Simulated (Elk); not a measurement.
The system is LiBr.

```
Br Li
1.0
     0.00000    2.75065    2.75065
     2.75065    0.00000    2.75065
     2.75065    2.75065    0.00000
Br Li
1 1
Cartesian
  2.7506 2.7506 2.7506
  0.0000 0.0000 0.0000
```

Base run:

- Program: Elk 11.2.3 (patched build)
- Functional: LDA
- Potentials or basis: APW+lo
- rgkmax: 8
- k mesh: 8 × 8 × 8
- Occupations: fermi-dirac, width 0.05 eV
- Spin: no spin polarisation

Its results: band gap on the k mesh 4.65 eV, direct.

Q: The run is repeated on the same cell with these changes: functional from LDA to PBEsol. What comes out?

A: Band gap on the k mesh 4.78 eV, direct.

Timing: of two timed runs behind this (inputs of 2 atoms), the shorter took 8.4 s of wall time and the longer 8.5 s, on 4 threads of Arm Neoverse V1. The hosts were shared with other jobs.
